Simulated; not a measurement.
**NaTiO2: projected density of states with PBEsol+U**

NaTiO2:

```
CELL_PARAMETERS angstrom
1.50659 0.86983 5.39905
-1.50659 0.86983 5.39905
0.00000 -1.73966 5.39905
ATOMIC_POSITIONS crystal
Ti 0.50000 0.50000 0.50000
Na 0.00000 0.00000 0.00000
O 0.23620 0.23620 0.23620
O 0.76380 0.76380 0.76380
```

The cell comes from a database or a generator and needn't be the stable form of this composition.

```yaml
Program: an electronic-structure code
Task: projected density of states
Functional: PBEsol
Potentials_or_basis: built-in PAW
Cutoff: "420 eV (not typed: the program's choice for these potentials)"
k_mesh: 10 × 10 × 10
Occupations: fermi-dirac, width 0.05 eV
Spin: no spin polarisation
Hubbard_terms: Ti d U = 6 eV
Hubbard_projectors: ortho-atomic (the default)
Double_counting: fll (the default)
```

```
Pressure                             : 0.8 GPa
Largest force                        : 0.109 eV/Å
Band gap on the k mesh               : none (metal or under the smearing width)
Density of states at the Fermi level : 3.33 states/eV per cell
```

Forces in eV/Å, atoms in the order of the input:
```
Ti   0.000  0.000  0.000
Na   0.000  0.000  0.000
O    0.000  0.000  0.109
O    0.000  0.000 -0.109
```

Stress tensor (GPa, compression positive):
```
-0.49  0.00  0.00
 0.00 -0.49  0.00
 0.00  0.00  3.48
```

Levels at points of the mesh, in eV from the Fermi level:
```tsv
k point	band 13	band 14	band 15	band 16	band 17	band 18	band 19	band 20	band 21	band 22
(0.00, 0.00, 0.00)	-6.01	-4.57	-4.13	-4.13	0.09	0.09	1.07	1.45	3.12	3.12
(0.00, 0.00, -0.50)	-6.06	-5.87	-5.37	-4.97	-0.36	1.44	1.76	3.14	3.36	6.36
(0.00, -0.50, -0.50)	-5.87	-5.76	-5.11	-4.98	-0.60	1.44	1.77	3.33	3.38	4.71
(-0.50, -0.50, -0.50)	-5.97	-5.85	-4.20	-4.20	0.10	0.10	1.16	3.17	3.17	3.33
```

States per cell in windows of 0.5 eV (zero at the Fermi level; states under -8 eV left out):
```csv
from (eV),total,O 2p,Ti 3d,Na 3s,Ti 4s,O 2s,Ti 3p
-8.0,0.73,0.52,0.12,0.02,0.06,0.01,0.00
-7.5,1.77,1.34,0.24,0.07,0.07,0.02,0.01
-7.0,1.40,1.13,0.15,0.02,0.03,0.02,0.01
-6.5,1.50,1.20,0.22,0.02,0.02,0.01,0.00
-6.0,2.84,2.33,0.43,0.01,0.01,0.02,0.01
-5.5,1.91,1.75,0.08,0.01,0.01,0.01,0.01
-5.0,1.49,1.40,0.05,0.01,0.00,0.00,0.01
-4.5,0.31,0.30,0.01,0.00,0.00,0.00,0.00
-4.0,0.00,0.00,0.00,0.00,0.00,0.00,0.00
-3.5,0.00,0.00,0.00,0.00,0.00,0.00,0.00
-3.0,0.00,0.00,0.00,0.00,0.00,0.00,0.00
-2.5,0.00,0.00,0.00,0.00,0.00,0.00,0.00
-2.0,0.00,0.00,0.00,0.00,0.00,0.00,0.00
-1.5,0.00,0.00,0.00,0.00,0.00,0.00,0.00
-1.0,0.06,0.01,0.05,0.00,0.00,0.00,0.00
-0.5,1.03,0.12,0.87,0.01,0.01,0.00,0.00
0.0,1.11,0.11,0.97,0.01,0.00,0.00,0.00
0.5,1.09,0.09,0.98,0.00,0.00,0.00,0.00
1.0,1.58,0.12,1.42,0.02,0.01,0.00,0.00
1.5,1.18,0.08,1.05,0.02,0.01,0.01,0.00
2.0,0.56,0.05,0.29,0.11,0.01,0.08,0.00
2.5,1.13,0.15,0.79,0.07,0.01,0.08,0.00
3.0,2.45,0.44,1.80,0.03,0.01,0.10,0.00
3.5,0.16,0.03,0.04,0.05,0.02,0.02,0.00
4.0,0.23,0.04,0.04,0.09,0.03,0.02,0.00
4.5,0.41,0.06,0.04,0.16,0.05,0.02,0.00
5.0,0.52,0.06,0.03,0.19,0.06,0.02,0.00
5.5,0.48,0.04,0.02,0.14,0.07,0.01,0.00
6.0,0.41,0.03,0.01,0.07,0.09,0.01,0.00
6.5,0.52,0.04,0.01,0.07,0.12,0.01,0.00
7.0,1.02,0.05,0.01,0.20,0.13,0.01,0.00
7.5,0.57,0.03,0.00,0.06,0.10,0.01,0.00
```

Eigenvalues of the final occupation matrices:
```
  site  spin  trace               eigenvalues
site 1     1   1.17  0.17 0.21 0.21 0.29 0.29
```

Run time: 12 s on 2 threads of Arm Neoverse V2, with other jobs on the host, peak memory 0.56 GiB.

Caveat: the pressure holds a Pulay correction of +0.6 GPa for the finite cutoff; an odd number of electrons without spin polarisation forces a metal; a magnetic or distorted state may lie lower; U without spin polarisation on a metal has little footing; the PAW data sets come from PBE, with cores solved anew for the run's functional, which leaves a small shift of forces and pressure.
